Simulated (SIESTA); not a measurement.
Ta2C:

```
Ta C
1.0
     3.10590    0.00000    0.00000
    -1.55295    2.68979    0.00000
     0.00000    0.00000    4.94640
Ta C
2 1
Direct
  0.66667 0.33333 0.74799
  0.33333 0.66667 0.25201
  0.00000 0.00000 0.00000
```

- Program: SIESTA 5.4.2
- Task: single point
- Functional: PBE
- Potentials or basis: PseudoDojo 0.4 standard (PBE files)
- Basis: DZP (energy shift 0.002 Ry)
- Grid cutoff: 800 Ry
- Energy shift: 0.002 Ry
- k mesh: 10 × 10 × 6
- Occupations: fermi-dirac, width 0.05 eV
- Spin: no spin polarisation

On this cell: pressure 5.5 GPa; largest force 0.531 eV/Å; band gap on the k mesh none (metal or under the smearing width).

The same run follows on a disturbed copy (atoms moved at random, drawn with an rms of 0.05 Å):

```
CELL_PARAMETERS angstrom
3.10590 0.00000 0.00000
-1.55295 2.68979 0.00000
0.00000 0.00000 4.94640
ATOMIC_POSITIONS crystal
Ta 0.67865 0.34142 0.75177
Ta 0.32986 0.66621 0.25917
C 0.01100 0.99955 0.00600
```

Task: What does the disturbed cell give?

Result: The energy (extrapolated to zero smearing) moves by +2.2 meV/atom; pressure 5.0 GPa; largest force 0.574 eV/Å; band gap on the k mesh none (metal or under the smearing width).

Forces in eV/Å, atoms in the order of the input:
```
Ta   0.072 -0.232 -0.239
Ta   0.450  0.000  0.295
C   -0.522  0.232 -0.055
```

Stress tensor (GPa, compression positive):
```
5.87 0.03 1.00
0.03 5.75 0.60
1.00 0.60 3.51
```

Caveats: semicore shells carry a single zeta, which can move pressures by several GPa and volumes by a few percent; the basis of atomic orbitals isn't converged, which shifts pressures, moduli and gaps.

Cost: two timed runs behind this (PBE single point; inputs of 3 atoms) took 1.8 min of wall time each, on one thread of Arm Neoverse V2. Launch command: `siesta Ta2C.fdf > Ta2C.out 2>&1`. The hosts were shared with other jobs, which can slow a run.
